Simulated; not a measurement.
A first try at a comparison of functionals at one structure of AlCo, space group Pm-3m, using the program's Python interface.

The script, `alco.py`:
```python
'''Functional comparison for AlCo (totals differ with the potentials too).'''

import csv
import logging
import sys

import dft

logging.basicConfig(stream=sys.stdout, format='%(levelname)s %(message)s')
logger = logging.getLogger('alco')
logger.setLevel(logging.INFO)


def main() -> None:
    structure = (
        dft.Lattice.cubic(2.8194)
        .space_group(231)
        .atom('Al', (0.0, 0.0, 0.0))
        .atom('Co', (0.5, 0.5, 0.5))
        .moments(Co=2.5)
    )

    calc = (
        structure.calculation()
        .pseudopotentials('paw')
        .basis(31 * dft.Ry)
        .kpoints(10)
        .occupations('Fermi-Dirac', width=0.1)
        .spin('collinear')
    )

    rows = []
    for value in ['lda', 'blyp', 'r2scan']:
        summary = calc.functional(value).run().report
        rows.append((value, summary['free_energy_ev'] / len(summary['lattice']['sites']), summary['n_iterations'], summary['magnetization_mub'], summary['n_kpoints']))

    with open('xc.csv', 'w', newline='') as handle:
        writer = csv.writer(handle)
        writer.writerow(['functional', 'F/atom (eV)', 'iterations', 'moment (muB)', 'k-points'])
        writer.writerows([round(v, 5) if isinstance(v, float) else v for v in row] for row in rows)
    print(open('xc.csv').read())


if __name__ == '__main__':
    main()
```

```console
$ python alco.py
Traceback (most recent call last):
  File "alco.py", line 45, in <module>
    main()
    ~~~~^^
  File "alco.py", line 17, in main
    .space_group(231)
     ~~~~~~~~~~~^^^^^
  ...
dft.errors.InputError: .space_group(231): the space groups are numbered 1 to 230, got 231  [crystal.space_group]
$ echo $?
1
```
(Library frames cut from the traceback.)

Find the fault and give the corrected script.

The fault: space groups are numbered 1 to 230. Mended:

```diff
--- before
+++ after
@@ -16,3 +16,3 @@
         dft.Lattice.cubic(2.8194)
-        .space_group(231)
+        .space_group(221)
         .atom('Al', (0.0, 0.0, 0.0))
```

The mended script runs so:

```console
$ python alco.py
RunWarning: the starting moments were not kept: the SCF closed with an absolute magnetisation of 2.5e-7 μB, where they sum to 2.5 μB in size (1 site). That is at most 0.1 of that sum. Measured as [...]
DeckWarning: basis.ecutwfc = 421.77648681281397 eV is below the records' recommended 500 eV, and the density's cutoff is lower with it unless basis.ecutrho_ratio is high enough to keep the records' density cutoff: compare with a run at a higher cutoff
functional,F/atom (eV),iterations,moment (muB),k-points
lda,-2788.50082,12,-0.0,56
blyp,-2837.95242,12,-0.0,56
r2scan,-2836.51623,18,0.11769,56
```
(Warnings from the package without file and line, shortened, repeats left out.)

What to keep in mind:
- The cutoff lies under the one recommended for these potentials in some of the runs.
- The SCF didn't keep the moments it started from (some shrank, vanished or turned); what is printed is the state reached.
- BLYP can be off by several per cent in the lattices of metals, and by several GPa in the pressure at a fixed cell.
- The mesh is modest for a metal, so energies can be off by several to tens of meV an atom and pressures by half a GPa or more; differences at equal mesh fare better.
- The overall sign of a collinear moment is arbitrary, and semilocal functionals can give small moments to compounds that are paramagnetic.
- r2SCAN tends to overestimate the moments of itinerant magnets.
- The structure comes from a database of computed cells and needn't be a stable or known phase.
- Total energies of different functionals can't be compared; pressures, moments and gaps at this one structure can.
- It ran for 15 s on 1 thread of Intel(R) Xeon(R) Processor @ 2.30GHz, on a shared host, peak memory 0.49 GiB.
